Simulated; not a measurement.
## Ti2O: zone-centre modes

Level of theory: DFT PBE, scalar-relativistic, plane waves, PAW. Settings: 420 eV plane-wave cutoff, Γ-centred 18×18×10 mesh, Fermi-Dirac smearing of 0.15 eV. No spin polarisation. Phonons by linear response, acoustic sum rule imposed.

Equilibrium structure at this level:
```
Ti O
1.0
     2.97932    0.00000    0.00000
    -1.48966    2.58016    0.00000
     0.00000    0.00000    4.81117
Ti O
2 1
Direct
  0.66667 0.33333 0.26548
  0.33333 0.66667 0.73452
  0.00000 0.00000 0.00000
```

In a metal, frequencies and elastic constants depend on the k mesh and the smearing, soft modes and shear constants most. Spin polarisation was left out, and a magnetic state may lie lower. A semilocal functional can close a gap that the real compound has.

Optical modes at Γ; i marks an imaginary frequency:
```json
{"frequency (cm⁻¹)": "151", "degeneracy": "2"}
{"frequency (cm⁻¹)": "292", "degeneracy": "1"}
{"frequency (cm⁻¹)": "403", "degeneracy": "2"}
{"frequency (cm⁻¹)": "473", "degeneracy": "1"}
```

All 6 optical modes at Γ are real: no displacement of atoms at fixed cell lowers the energy to second order. Strains and modes at other wave vectors aren't tested by this run.

Timing: a run of the PBE phonon calculation behind this needed 11 min on one thread of AMD EPYC 7R43 (Zen 3), with a peak memory of 2 GiB. Launch command: `dft run input.yaml --threads 1 --pin off --max-ram 3072MiB --backend cpu --events-out ev --progress --plain --runs-dir out`. The host was shared, and the program was a development build.
